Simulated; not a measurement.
Crystal: BeNi.

```
Ni Be
1.0
     2.58700    0.00000    0.00000
     0.00000    2.58700    0.00000
     0.00000    0.00000    2.58700
Ni Be
1 1
Cartesian
  1.2935 1.2935 1.2935
  0.0000 0.0000 0.0000
```

The cell comes from a database or a generator and needn't be the stable form of this composition.

```yaml
Program: an electronic-structure code
Task: relaxation of cell and atoms
Functional: revPBE
Potentials_or_basis: all-electron LAPW, scalar-relativistic
Basis_error_allowed: 0.001 eV/atom
k_mesh: 7 × 7 × 7
Occupations: fermi-dirac, width 0.05 eV
Spin: collinear spin, ferromagnetic start
Starting_moments: "[1.0, 0.0] μB"
```

At the start: volume 8.66 Å³/atom.

Task: Where does the relaxation end?

Result: Over 5 steps the energy falls by 11.7 meV/atom and the volume is 9.08 Å³/atom (+4.9 %); space group Pm-3m (No. 221, to 0.05 Å); moment 0.00 μB per cell.

Step by step:
```csv
step,energy change (eV),largest force (eV/Å),volume (Å³)
1,0.0000,0.0000,17.31
2,-0.0166,0.0000,17.70
3,-0.0233,0.0000,18.13
4,-0.0234,0.0000,18.16
5,-0.0234,0.0000,18.16
```

Final structure:
```cif
data_structure
_symmetry_space_group_name_H-M 'P 1'
_symmetry_Int_Tables_number 1
_cell_length_a 2.6287
_cell_length_b 2.6287
_cell_length_c 2.6287
_cell_angle_alpha 90.000
_cell_angle_beta 90.000
_cell_angle_gamma 90.000
_cell_volume 18.16
loop_
_atom_site_label
_atom_site_type_symbol
_atom_site_fract_x
_atom_site_fract_y
_atom_site_fract_z
_atom_site_occupancy
Ni1 Ni 0.50000 0.50000 0.50000 1
Be1 Be 0.00000 0.00000 0.00000 1
```

Caveat: the k mesh is thin for a metal, which can move the energy by tens of meV per atom; the starting moments weren't kept.

Run time: the revPBE cell relaxation behind this (2 atoms in its input) took 17 s of wall time on 2 threads of AMD EPYC 7R13 (Zen 3), with a peak memory of 0.38 GiB. Command: `dft run input.yaml --threads 2 --pin off --max-ram 6144MiB --backend cpu --events-out ev --progress --plain --runs-dir out`. The host was shared with other jobs. The program was a development build.
